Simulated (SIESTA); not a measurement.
The system is ZnGeAs2.

```
CELL_PARAMETERS angstrom
-2.83500 2.83500 5.57500
2.83500 -2.83500 5.57500
2.83500 2.83500 -5.57500
ATOMIC_POSITIONS crystal
As 0.13900 0.62500 0.01400
As 0.87500 0.86100 0.48600
As 0.61100 0.12500 0.98600
As 0.37500 0.38900 0.51400
Ge 0.25000 0.75000 0.50000
Ge 0.50000 0.50000 0.00000
Zn 0.75000 0.25000 0.50000
Zn 0.00000 0.00000 0.00000
```

Base run:

* Program: SIESTA 5.4.2
* Functional: PBEsol
* Potentials or basis: PseudoDojo 0.4 standard (PBEsol files)
* Basis: DZP (energy shift 0.003 Ry; two zetas on semicore shells)
* Grid cutoff: 800 Ry
* Energy shift: 0.003 Ry
* k mesh: 7 × 7 × 7
* Occupations: fermi-dirac, width 0.05 eV
* Spin: no spin polarisation

Its results: band gap on the k mesh 0.35 eV, direct; pressure 1.3 GPa; largest force 1.034 eV/Å.

Problem. The run is repeated on the same cell with these changes: functional from PBEsol to LDA; potentials or basis from PseudoDojo 0.4 standard (PBEsol files) to PseudoDojo 0.4 standard (LDA files). What comes out?

Solution. Band gap on the k mesh 0.20 eV, direct; pressure -0.9 GPa; largest force 1.054 eV/Å.

Caveats: short orbitals over semicore shells can move pressures by several GPa; the valence orbitals were made in a potential fitted to the semicore shell under them, which widens gaps by tenths of an eV or more; the basis of atomic orbitals isn't converged, which shifts pressures, moduli and gaps; forces of over 1 eV/Å show positions far from the minimum, so gaps and moduli don't describe the material at rest.

Not every run made on this cell is shown here.

Wall-clock times with 8 atoms in the input: LDA band structure, 2.6 min; PBEsol band structure, 2.8 min. They ran on one thread of Intel Xeon 6975P-C (Granite Rapids). Launch command: `siesta ZnGeAs2.fdf > ZnGeAs2.out 2>&1`. Each time covers all that its run computed. The hosts were shared with other jobs, which can slow a run.
